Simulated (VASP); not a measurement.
Runs of VASP 6.6.1 on BPO4. It takes space group I-4 (No. 82, tetragonal). Conventional cell: a = 4.332 Å, b = 4.332 Å, c = 6.640 Å, α = 90.00°, β = 90.00°, γ = 90.00°. P (site symmetry -4) is surrounded by 4 O at 1.54 Å. O (site symmetry 1) has 1 B at 1.44 Å and 1 P at 1.54 Å as nearest neighbours. Around B (site symmetry -4) lie 4 O at 1.44 Å. 

```tsv
task	level	smearing	gap on the mesh (eV)	pressure (GPa)	largest force (eV/Å)
band structure	r2SCAN	fermi-dirac 0.05 eV	8.19	(c)	(a)
band structure	SCAN	fermi-dirac 0.05 eV	(b)	0.0	1.75
band structure	rSCAN	fermi-dirac 0.05 eV	8.14	0.0	1.75
single point	PBE	gaussian 0.012 eV	7.48	(d)	1.42
band structure	TPSS	fermi-dirac 0.05 eV	7.81	7.3	1.50
```

Alike in all rows: potentials or basis VASP PAW PBE potentials, release 64 (P, O, B); no spin polarisation; cell as given; k mesh 9 × 9 × 9; cutoff (eV) 520.

Problem. Estimate the missing entries.

Solution. (a) 1.79; (b) 8.10; (c) 1.2; (d) 7.7.

Caveats: the PAW data sets were made with another functional, which shifts forces and pressure a little (some runs); an odd mesh through Γ misses points on the zone boundary, where band edges often lie (some runs); forces of over 1 eV/Å show positions far from the minimum, so gaps and moduli don't describe the material at rest (some runs).

Wall-clock times with 6 atoms in the input: PBE single point, 1.9 min; rSCAN band structure, 14 min; r2SCAN band structure, 18 min; TPSS band structure, 19 min; SCAN band structure, 20 min. They ran on one MPI rank of Intel Xeon Platinum 8559C (Emerald Rapids). Launch command: `mpirun -np 1 vasp_std > vasp.out`. Each time covers all that its run computed. The hosts were shared with other jobs.
